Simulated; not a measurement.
# LiMnO2, relaxed

The start is LiMnO2, a crystal from a database, its volume scaled a little. Where does it settle when we relax cell and atoms, and what is it like there?

All numbers below are computed with an electronic-structure code (DFT, r2SCAN, collinear spin, plane waves, PAW).

### 1 The cell

It takes space group Pmmn (No. 59, orthorhombic). The conventional cell has a = 2.826 Å, b = 4.582 Å, c = 5.787 Å, α = 90.00°, β = 90.00°, γ = 90.00°. Around Li (site symmetry mm2) lie 6 O at 2.07 to 2.29 Å. Mn (site symmetry mm2) has 4 O at 1.91 to 1.99 Å as nearest neighbours. O (site symmetry mm2) is surrounded by 2 Mn at 1.91 Å and 4 Li at 2.07 to 2.29 Å. Around O (site symmetry mm2) lie 2 Mn at 1.99 Å and 2 Li at 2.13 Å.

Its coordinates follow in the input file.

The first density is read from a saved solution for the starting cell.

### 2 The relaxation

File input.yaml:

```yaml
crystal:
  lattice:
    - [2.82551182, 0.0, 0.0]
    - [0.0, 4.58163892, 0.0]
    - [0.0, 0.0, 5.78696239]
  atoms:
    - { symbol: Li, position: [0.25, 0.25, 0.125] }
    - { symbol: Li, position: [0.75, 0.75, 0.875] }
    - { symbol: Mn, position: [0.25, 0.25, 0.643], spin: 4.5 }
    - { symbol: Mn, position: [0.75, 0.75, 0.357], spin: -4.5 }
    - { symbol: O, position: [0.25, 0.75, 0.136] }
    - { symbol: O, position: [0.75, 0.25, 0.864] }
    - { symbol: O, position: [0.25, 0.75, 0.6] }
    - { symbol: O, position: [0.75, 0.25, 0.4] }
kpoints:
  mp_grid: { grid: [7, 4, 3], shift: [0, 0, 0] }
magnetization:
  spin_polarized: true
scf:
  occupations: { method: fermi_dirac }
  lower_state_search: "off"
hamiltonian:
  pseudopotentials: { kind: paw }
  xc: r2scan
basis:
  ecutwfc: 500
  fft_grid_basis: typed
relax:
  max_steps: 60
  cell: { p_target: 0.0 }
  f_tol: 0.03
output:
  forces: true
  stress: true
  eigenvalues: true
  bader: true
  populations: true
  elf: true
  write_potential: true
  volumetric_format: npy
  dos:
    e_range: [-12, 8]
    de: 0.05
    projected: { site_lists: { Li: [Li], Mn: [Mn], O: [O] } }
  write_density: true
checkpoint:
  read: saved_state
```

On the command line:

```
$ dft run input.yaml --threads 2 --pin off --max-ram 4096MiB --backend cpu --events-out ev --progress --plain --runs-dir out
```

The log of the run:

```text
Warning: RAYON_NUM_THREADS=2 ignored (pool sized by the plan → 2); use --threads N
Engine: dft, x86_64-unknown-linux-gnu
Pseudopotentials: kind: paw
Pseudopotential: Li, paw, valence charge 3, recommended cutoff 500 eV (meta_gga), Li.paw
Pseudopotential: Mn, paw, valence charge 15, recommended cutoff 500 eV (meta_gga), Mn.paw
Pseudopotential: O, paw, valence charge 6, recommended cutoff 500 eV (meta_gga), O.paw
Functional definition: r2SCAN
  parameter k0 = 0.174
  parameter k1 = 0.065
  parameter a1 = 4.9479
  exchange = r2scan_x(k0 = k0, k1 = k1, a1 = a1)
  correlation = r2scan_c
Crystal: 8 atoms, lattice volume = 74.915 Å³
Basis set: ecut = 500 eV, 1935 PW (Γ), exchange–correlation on 96×144×180 points (64 copies of the dense FFT grid, shifted against one another)
Bands: 43, of which v1, the nominal top of the filled ones, is band 30 counted from 1 (29 counted from 0)
Symmetry: 4 space group operations
Space group: Pmm2 (ITA 25), of the structure as read, at distance tolerance 4.2e-5 Å
Magnetic group: BNS 59.408 (UNI 506), of the structure as read, at distance tolerance 4.2e-5 Å
k-points: 24 of 84 (time reversal used)
Non-local potential: Li, projectors of the file, l = 0: 3, l = 1: 2, l = 2: 1
Non-local potential: Mn, projectors of the file, l = 0: 3, l = 1: 2, l = 2: 3, l = 3: 1
Non-local potential: O, projectors of the file, l = 0: 2, l = 1: 2, l = 2: 1
PAW form: soft (Blöchl's): semilocal exchange-correlation on the pseudo side does not see the compensation charge
PAW frozen core: Mn, regenerated for the run's functional (the file was generated under x = pbe(κ = 0.804, μ = 0.2195149727645171), c = pbe(β = 0.06672455060314922))
PAW frozen core: O, regenerated for the run's functional (the file was generated under x = pbe(κ = 0.804, μ = 0.2195149727645171), c = pbe(β = 0.06672455060314922))
PAW one-centre angular grid: Li, 302 points (default); XC on 327 of its mesh's 2665 points in the sphere
PAW one-centre angular grid: Mn, 590 points (default); XC on 160 Gauss nodes
PAW one-centre angular grid: O, 302 points (default); XC on 160 Gauss nodes
Initial density: read from a saved state, or passed on in memory by an earlier SCF of this step, an earlier step, the calling program or the single point that the run made first
Starting moments: Σ|m| = 9 μB on 2 of 8 sites; this step starts from the density that it was given
Initial wavefunctions: pseudopotential atomic-orbital guess
Functional: x = r2scan, c = r2scan; τ floored in thin density (d = 2e-4 eV/Å³)
iter 1 solved again at ethr=1.26e-5 eV; its pass at ethr=3.10e-3 eV (dr2=7.53e-3 eV) is discarded
SCF iter   1: F=-10499.428787 eV  HF=-10498.861736 eV  |F-HF|=5.67e-1  |Δ(HF+E_count)|=         —  Δρ=1.05e-2 (↑1.05e-2 ↓1.05e-2)  dr2=7.32e-3  dr2_τ=5.64e-3  dr2_m=5.11e-2  M=-0.000 μB ∫|m|=7.983 μB  β_m=0.30  ethr=1.26e-5  ⟨swp⟩=2.2  Hψ=12079  notcnv=0
preconditioner: auto → Resta (q_TF=auto, 2.629 Å⁻¹)  ε∞=4.8  [insulator: Δε(μ)=0.989 eV  Ē_g=13.900 eV  σ=0.100 eV  W_gap=0.99  n_scr=24 (ndim 8)  ℏωp=27.1 eV  f_vac=0.001  D(μ)=0.06/eV (n_scr^D=0)  ε∞_Penn≈4.8]
spin=Collinear: Resta preconditioning applied to the charge; magnetization (m = ρ↑ − ρ↓) channel mixes plain (no charge-response kernel on spin).
SCF iter   2: F=-10499.442378 eV  HF=-10499.253215 eV  |F-HF|=1.89e-1  |Δ(HF+E_count)|=   3.91e-1  Δρ=7.53e-3 (↑7.53e-3 ↓7.53e-3)  dr2=3.68e-3  dr2_τ=7.36e-3  dr2_m=2.61e-2  M=0.000 μB ∫|m|=7.983 μB  β_m=0.30  ethr=1.22e-5  ⟨swp⟩=2.0  Hψ=4320  notcnv=0  κ⁻¹=1.0e0(r=1)
SCF iter   3: F=-10499.446805 eV  HF=-10499.356752 eV  |F-HF|=9.01e-2  |Δ(HF+E_count)|=   1.04e-1  Δρ=4.75e-3 (↑4.75e-3 ↓4.75e-3)  dr2=8.34e-4  dr2_τ=3.11e-3  dr2_m=1.26e-2  M=0.000 μB ∫|m|=7.983 μB  β_m=1.00  ethr=6.13e-6  ⟨swp⟩=2.0  Hψ=4320  notcnv=0  κ⁻¹=3.6e-1(r=2)
SCF iter   4: F=-10499.450572 eV  HF=-10499.450326 eV  |F-HF|=2.47e-4  |Δ(HF+E_count)|=   9.36e-2  Δρ=2.71e-4 (↑2.71e-4 ↓2.71e-4)  dr2=3.92e-5  dr2_τ=1.03e-5  dr2_m=2.75e-5  M=-0.000 μB ∫|m|=7.984 μB  β_m=1.00  ethr=1.39e-6  ⟨swp⟩=2.0  Hψ=4320  notcnv=0  κ⁻¹=1.5e-2(r=3)
SCF iter   5: F=-10499.450608 eV  HF=-10499.450591 eV  |F-HF|=1.69e-5  |Δ(HF+E_count)|=   2.65e-4  Δρ=1.14e-4 (↑1.14e-4 ↓1.14e-4)  dr2=1.51e-5  dr2_τ=6.61e-7  dr2_m=6.74e-7  M=-0.000 μB ∫|m|=7.984 μB  β_m=0.30  ethr=6.53e-8  ⟨swp⟩=2.0  Hψ=3504  notcnv=0
Mixer restart at iter 5: flushing history
spin-set hold released at iteration 5 (settled: charge residual and site-moment steps within their bounds): the magnetisation degrees of freedom join the quasi-Newton model from the next iteration; the mixer history was flushed
SCF iter   6: F=-10499.450610 eV  HF=-10499.450600 eV  |F-HF|=1.02e-5  |Δ(HF+E_count)|=   8.82e-6  Δρ=8.38e-5 (↑8.38e-5 ↓8.38e-5)  dr2=8.23e-6  dr2_τ=3.13e-7  dr2_m=3.93e-7  M=-0.000 μB ∫|m|=7.984 μB  β_m=0.30  ethr=2.52e-8  ⟨swp⟩=1.0  Hψ=2064  notcnv=0  κ⁻¹=1.0e0(r=1)
SCF iter   7: F=-10499.450611 eV  HF=-10499.450610 eV  |F-HF|=9.66e-7  |Δ(HF+E_count)|=   1.06e-5  Δρ=2.74e-5 (↑2.74e-5 ↓2.74e-5)  dr2=1.01e-6  dr2_τ=2.97e-8  dr2_m=5.94e-8  M=-0.000 μB ∫|m|=7.984 μB  β_m=0.30  ethr=1.37e-8  ⟨swp⟩=2.0  Hψ=3000  notcnv=0  κ⁻¹=3.2e-2(r=2)
SCF iter   8: F=-10499.450611 eV  HF=-10499.450611 eV  |F-HF|=1.21e-7  |Δ(HF+E_count)|=   9.93e-7  Δρ=1.12e-5 (↑1.12e-5 ↓1.12e-5)  dr2=1.67e-7  dr2_τ=5.25e-9  dr2_m=1.38e-8  M=-0.000 μB ∫|m|=7.984 μB  β_m=0.30  ethr=1.69e-9  ⟨swp⟩=2.4  Hψ=3250  notcnv=0  κ⁻¹=9.5e-3(r=3)
SCF iter   9: F=-10499.450611 eV  HF=-10499.450611 eV  |F-HF|=4.72e-8  |Δ(HF+E_count)|=   1.09e-7  Δρ=5.71e-6 (↑5.71e-6 ↓5.71e-6)  dr2=2.46e-8  dr2_τ=1.98e-9  dr2_m=4.18e-9  M=0.000 μB ∫|m|=7.984 μB  ethr=1.67e-10  ⟨swp⟩=7.6  Hψ=11226  notcnv=0
SCF 1 converged in 9 iterations: F = -10499.450611 eV  dr2 = 2.46e-8
relax step   1: F+E_penalty+E_count = -10499.45061139 eV  Δ(F+E_penalty+E_count) = +0.000e0 eV  max|allowed force component| = 7.008e-1 eV/Å  Δτ_max = 0.0000 Å  P = -4.726 GPa  Ω = 74.915 Å³  (9 SCF iters, dr2 threshold 1.00e-7 eV, accepted)
Crystal: 8 atoms, lattice volume = 74.114 Å³
Basis set: ecut = 500 eV, 1887 PW (Γ), exchange–correlation on 96×144×180 points (64 copies of the dense FFT grid, shifted against one another)
Initial density: handed on by an earlier stage of this run
Initial wavefunctions: those handed on with the density
iter 1 solved again at ethr=6.35e-5 eV; its pass at ethr=3.10e-3 eV (dr2=3.81e-2 eV) is discarded
SCF iter   1: F=-10499.486321 eV  HF=-10499.384030 eV  |F-HF|=1.02e-1  |Δ(HF+E_count)|=         —  Δρ=8.09e-3 (↑8.09e-3 ↓8.09e-3)  dr2=3.81e-2  dr2_τ=7.80e-2  dr2_m=2.29e-2  M=-0.000 μB ∫|m|=7.957 μB  β_m=0.30  ethr=6.35e-5  ⟨swp⟩=1.6  Hψ=9898  notcnv=0
preconditioner: auto → Resta (q_TF=auto, 2.634 Å⁻¹)  ε∞=4.8  [insulator: Δε(μ)=1.007 eV  Ē_g=14.013 eV  σ=0.100 eV  W_gap=0.99  n_scr=24 (ndim 8)  ℏωp=27.3 eV  f_vac=0.000  D(μ)=0.05/eV (n_scr^D=0)  ε∞_Penn≈4.8]
spin=Collinear: Resta preconditioning applied to the charge; magnetization (m = ρ↑ − ρ↓) channel mixes plain (no charge-response kernel on spin).
SCF iter   2: F=-10499.499192 eV  HF=-10499.486876 eV  |F-HF|=1.23e-2  |Δ(HF+E_count)|=   1.03e-1  Δρ=5.75e-3 (↑5.75e-3 ↓5.75e-3)  dr2=1.70e-2  dr2_τ=1.01e-3  dr2_m=1.14e-2  M=-0.000 μB ∫|m|=7.952 μB  β_m=0.30  ethr=6.35e-5  ⟨swp⟩=2.0  Hψ=4320  notcnv=0  κ⁻¹=1.0e0(r=1)
SCF iter   3: F=-10499.505253 eV  HF=-10499.499386 eV  |F-HF|=5.87e-3  |Δ(HF+E_count)|=   1.25e-2  Δρ=2.86e-3 (↑2.86e-3 ↓2.86e-3)  dr2=3.14e-3  dr2_τ=3.05e-4  dr2_m=3.28e-3  M=-0.000 μB ∫|m|=7.949 μB  β_m=0.30  ethr=2.83e-5  ⟨swp⟩=2.1  Hψ=3358  notcnv=0  κ⁻¹=1.0e-1(r=2)
SCF iter   4: F=-10499.506780 eV  HF=-10499.505981 eV  |F-HF|=7.99e-4  |Δ(HF+E_count)|=   6.59e-3  Δρ=8.84e-4 (↑8.84e-4 ↓8.84e-4)  dr2=2.78e-4  dr2_τ=3.22e-5  dr2_m=2.46e-4  M=0.000 μB ∫|m|=7.946 μB  β_m=0.30  ethr=5.24e-6  ⟨swp⟩=2.0  Hψ=3722  notcnv=0  κ⁻¹=3.8e-3(r=3)
SCF iter   5: F=-10499.506864 eV  HF=-10499.506666 eV  |F-HF|=1.98e-4  |Δ(HF+E_count)|=   6.85e-4  Δρ=5.01e-4 (↑5.01e-4 ↓5.01e-4)  dr2=1.09e-4  dr2_τ=1.10e-5  dr2_m=6.10e-5  M=0.000 μB ∫|m|=7.945 μB  β_m=0.30  ethr=4.64e-7  ⟨swp⟩=2.0  Hψ=3386  notcnv=0  κ⁻¹=7.6e-4(r=4)
SCF iter   6: F=-10499.506890 eV  HF=-10499.506882 eV  |F-HF|=8.50e-6  |Δ(HF+E_count)|=   2.15e-4  Δρ=1.59e-4 (↑1.59e-4 ↓1.59e-4)  dr2=1.64e-5  dr2_τ=1.04e-6  dr2_m=6.12e-6  M=0.000 μB ∫|m|=7.944 μB  β_m=0.30  ethr=1.82e-7  ⟨swp⟩=2.0  Hψ=3478  notcnv=0  κ⁻¹=1.3e-4(r=5)
SCF iter   7: F=-10499.506895 eV  HF=-10499.506893 eV  |F-HF|=1.91e-6  |Δ(HF+E_count)|=   1.14e-5  Δρ=4.89e-5 (↑4.89e-5 ↓4.89e-5)  dr2=1.13e-6  dr2_τ=8.02e-8  dr2_m=1.13e-6  M=0.000 μB ∫|m|=7.943 μB  β_m=0.30  ethr=2.73e-8  ⟨swp⟩=2.0  Hψ=3488  notcnv=0  κ⁻¹=4.5e-6(r=6)
SCF iter   8: F=-10499.506896 eV  HF=-10499.506895 eV  |F-HF|=7.28e-7  |Δ(HF+E_count)|=   1.97e-6  Δρ=2.96e-5 (↑2.96e-5 ↓2.95e-5)  dr2=2.34e-7  dr2_τ=2.62e-8  dr2_m=4.35e-7  M=-0.000 μB ∫|m|=7.942 μB  ethr=1.33e-9  ⟨swp⟩=9.8  Hψ=13663  notcnv=0
SCF 2 converged in 8 iterations: F = -10499.506896 eV  dr2 = 2.34e-7
relax step   2: F+E_penalty+E_count = -10499.50689559 eV  Δ(F+E_penalty+E_count) = -5.628e-2 eV  max|allowed force component| = 4.076e-1 eV/Å  Δτ_max = 0.0402 Å  P = -2.052 GPa  Ω = 74.114 Å³  energy of the carried Pulay correction = +5.927e-4 eV  (8 SCF iters, dr2 threshold 8.00e-7 eV, accepted)
Crystal: 8 atoms, lattice volume = 73.598 Å³
Basis set: ecut = 500 eV, 1875 PW (Γ), exchange–correlation on 96×144×180 points (64 copies of the dense FFT grid, shifted against one another)
iter 1 solved again at ethr=7.64e-6 eV; its pass at ethr=3.10e-3 eV (dr2=4.58e-3 eV) is discarded
SCF iter   1: F=-10499.524503 eV  HF=-10499.513801 eV  |F-HF|=1.07e-2  |Δ(HF+E_count)|=         —  Δρ=2.33e-3 (↑2.33e-3 ↓2.33e-3)  dr2=4.73e-3  dr2_τ=8.31e-3  dr2_m=1.96e-3  M=-0.000 μB ∫|m|=7.917 μB  β_m=0.30  ethr=7.64e-6  ⟨swp⟩=2.0  Hψ=10654  notcnv=0
preconditioner: auto → Resta (q_TF=auto, 2.637 Å⁻¹)  ε∞=4.8  [insulator: Δε(μ)=1.164 eV  Ē_g=14.102 eV  σ=0.100 eV  W_gap=0.99  n_scr=24 (ndim 8)  ℏωp=27.4 eV  f_vac=0.000  D(μ)=0.02/eV (n_scr^D=0)  ε∞_Penn≈4.8]
spin=Collinear: Resta preconditioning applied to the charge; magnetization (m = ρ↑ − ρ↓) channel mixes plain (no charge-response kernel on spin).
SCF iter   2: F=-10499.526198 eV  HF=-10499.525768 eV  |F-HF|=4.30e-4  |Δ(HF+E_count)|=   1.20e-2  Δρ=1.70e-3 (↑1.70e-3 ↓1.70e-3)  dr2=2.10e-3  dr2_τ=7.48e-5  dr2_m=1.08e-3  M=-0.000 μB ∫|m|=7.912 μB  β_m=0.30  ethr=7.64e-6  ⟨swp⟩=2.0  Hψ=3984  notcnv=0  κ⁻¹=1.0e0(r=1)
SCF iter   3: F=-10499.526935 eV  HF=-10499.526561 eV  |F-HF|=3.74e-4  |Δ(HF+E_count)|=   7.93e-4  Δρ=9.00e-4 (↑9.00e-4 ↓9.00e-4)  dr2=4.50e-4  dr2_τ=2.35e-5  dr2_m=3.74e-4  M=-0.000 μB ∫|m|=7.907 μB  β_m=0.30  ethr=3.50e-6  ⟨swp⟩=2.2  Hψ=3366  notcnv=0  κ⁻¹=1.1e-1(r=2)
SCF iter   4: F=-10499.527112 eV  HF=-10499.527029 eV  |F-HF|=8.31e-5  |Δ(HF+E_count)|=   4.68e-4  Δρ=4.28e-4 (↑4.28e-4 ↓4.28e-4)  dr2=9.41e-5  dr2_τ=4.47e-6  dr2_m=8.49e-5  M=0.000 μB ∫|m|=7.904 μB  β_m=0.30  ethr=7.51e-7  ⟨swp⟩=2.0  Hψ=3496  notcnv=0  κ⁻¹=8.7e-3(r=3)
SCF iter   5: F=-10499.527149 eV  HF=-10499.527138 eV  |F-HF|=1.14e-5  |Δ(HF+E_count)|=   1.09e-4  Δρ=2.11e-4 (↑2.11e-4 ↓2.11e-4)  dr2=2.28e-5  dr2_τ=1.23e-6  dr2_m=1.78e-5  M=-0.000 μB ∫|m|=7.901 μB  β_m=0.30  ethr=1.57e-7  ⟨swp⟩=2.0  Hψ=3488  notcnv=0  κ⁻¹=1.3e-3(r=4)
SCF iter   6: F=-10499.527156 eV  HF=-10499.527154 eV  |F-HF|=2.54e-6  |Δ(HF+E_count)|=   1.60e-5  Δρ=9.80e-5 (↑9.80e-5 ↓9.80e-5)  dr2=4.50e-6  dr2_τ=2.56e-7  dr2_m=4.36e-6  M=0.000 μB ∫|m|=7.900 μB  β_m=0.30  ethr=3.80e-8  ⟨swp⟩=2.0  Hψ=3436  notcnv=0  κ⁻¹=3.3e-4(r=5)
```

[end of part 1 of 2]

Time and hardware: the run behind this (8 atoms in its input) took 2.1 min of wall time on 2 threads of Intel Xeon Platinum 8488C (Sapphire Rapids), with a peak memory of 0.66 GiB. The host was shared, and the program was a development build.
